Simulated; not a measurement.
Input of a run:

File input.yaml:

```yaml
crystal:
  lattice:
    - [-2.47805, 2.631704, 1.484833]
    - [2.47805, -2.631704, 1.484833]
    - [2.47805, 2.631704, -1.484833]
  atoms:
    - { symbol: As, position: [0.952416, 0.952416, 0.0] }
    - { symbol: Ga, position: [0.602063, 0.102063, 0.5] }
hamiltonian:
  xc: revpbe
  pseudopotentials: { kind: paw }
kpoints:
  mp_grid: { grid: [10, 10, 10] }
scf:
  occupations: { method: fermi_dirac, width: 0.05 }
output:
  forces: true
  stress: true
  eigenvalues: true
relax:
  f_tol: 0.01
  max_steps: 40
  cell: { stress_tol: 0.05 }
```

Potentials or basis: built-in PAW.

Launch:

```bash
$ dft run input.yaml --threads 2 --pin off --max-ram 5632MiB --backend cpu --events-out ev --progress --plain --runs-dir out
```

**Question.** Estimate the space group after relaxing (to 0.05 Å).

**Answer.** I-4m2 (No. 119).

**Question.** Predict the band gap on the k mesh.

**Answer.** None (metal or under the smearing width).

**Question.** Estimate the relaxed volume.

**Answer.** 19.68 Å³/atom.

**Question.** Estimate the relaxed cell.

**Answer.** a = 3.947 Å, b = 3.947 Å, c = 3.947 Å, α = 97.92°, β = 97.92°, γ = 136.42°.

Final structure:
```
As Ga
1.0
    -2.59172    2.59173    1.46511
     2.59172   -2.59173    1.46511
     2.59172    2.59173   -1.46511
As Ga
1 1
Direct
  0.90190 0.90190 0.00000
  0.65258 0.15258 0.50000
```

Caveat: the PAW data sets come from PBE, with cores solved anew for the run's functional, which leaves a small shift of forces and pressure.

The revPBE cell relaxation behind this (2 atoms in its input) took 26 s of wall time on 2 threads of Intel Xeon 6975P-C (Granite Rapids), with a peak memory of 0.5 GiB. The host was shared with other jobs. The program was a development build.
